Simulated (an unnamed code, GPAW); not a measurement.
Given: the input of a run of GPAW 26.7.0 (ASE script) on MnPt. Atoms were shifted at random by some hundredths of an Å from the given cell, which wasn't relaxed again for these runs. 

The input run.py:

```python
from ase import Atoms
from ase.dft.bandgap import bandgap
from ase.io import write
from ase.units import GPa
from gpaw import GPAW, PW, setup_paths

setup_paths.insert(0, '.')

atoms = Atoms(['Pt', 'Mn'],
              cell=[[2.83, 0.0, 0.0],
                    [0.0, 2.83, 0.0],
                    [0.0, 0.0, 3.66]],
              scaled_positions=[[0.51022, 0.507195, 0.502775],
                                [0.003123, 0.004253, -0.009065]],
              pbc=True)
atoms.set_initial_magnetic_moments([0.0, 4.0])

calc = GPAW(mode=PW(600),
            xc='PBEsol',
            kpts={'size': (9, 9, 7), 'gamma': True},
            occupations={'name': 'fermi-dirac', 'width': 0.05},
            nbands=29,
            convergence={'density': 1e-05, 'energy': 1e-05},
            maxiter=150,
            txt='gpaw.txt')
atoms.calc = calc
energy = atoms.get_potential_energy()
forces = atoms.get_forces()
stress = atoms.get_stress()
calc.write('gs.gpw')
write('result.traj', atoms)
print(f'Energy: {energy:.6f} eV')
print('Forces (eV/A):')
print(forces.round(4))
print('Stress (GPa):', (stress / GPa).round(3))
print('Moments:', calc.get_magnetic_moments().round(3))
print('Fermi level:', round(calc.get_fermi_level(), 4), 'eV')
print(f'Gap: {bandgap(calc)[0]:.4f} eV, direct: {bandgap(calc, direct=True)[0]:.4f} eV')
```

Potentials or basis: PAW data sets generated in the run's folder for this functional, pw.

Run with:

```bash
$ gpaw-setup -f PBEsol Mn Pt
$ OMP_NUM_THREADS=1 python run.py
```

Question: Set up the same calculation for the unnamed code. Potentials or basis there: all-electron LAPW, scalar-relativistic.

Answer: As run (cutoffs and basis follow the program's own potentials, and thresholds, step limits or extra output files can differ):

input.yaml

```yaml
crystal:
  lattice:
    - [2.83, 0.0, 0.0]
    - [0.0, 2.83, 0.0]
    - [0.0, 0.0, 3.66]
  atoms:
    - { symbol: Pt, position: [0.51022, 0.507195, 0.502775] }
    - { symbol: Mn, position: [0.003123, 0.004253, -0.009065], spin: 4.0 }
kpoints:
  mp_grid: { grid: [9, 9, 7] }
scf:
  occupations: { method: fermi_dirac, width: 0.05 }
hamiltonian:
  xc: pbesol
  pseudopotentials: { kind: all_electron, lapw: { basis_error: 0.001 } }
magnetization:
  spin_polarized: true
output:
  forces: true
  stress: true
  eigenvalues: true
  populations: true
```

Potentials or basis: all-electron LAPW, scalar-relativistic.

Launch:

```sh
$ dft run input.yaml --threads 2 --pin off --max-ram 6144MiB --backend cpu --events-out ev --progress --plain --runs-dir out
```

Both were run:

|  | GPAW | unnamed code |
| --- | --- | --- |
| Pressure | -3.5 GPa | -3.9 GPa |
| Largest force | 0.332 eV/Å | 0.320 eV/Å |
| Net moment | 4.10 μB per cell | 4.14 μB per cell |

Where the unnamed code's input types no cutoff or centring, it takes its own default and a Γ-centred mesh.

The magnetic state is the one that the start led to; the real crystal's order can differ.

Pressure is positive in compression.

Wall time with 2 atoms in the input: PBEsol single point in the unnamed code, 3.9 min on 2 threads of Arm Neoverse V1. Time covers all that its run computed. The hosts were shared, so the times are rough. The unnamed code was a development build.
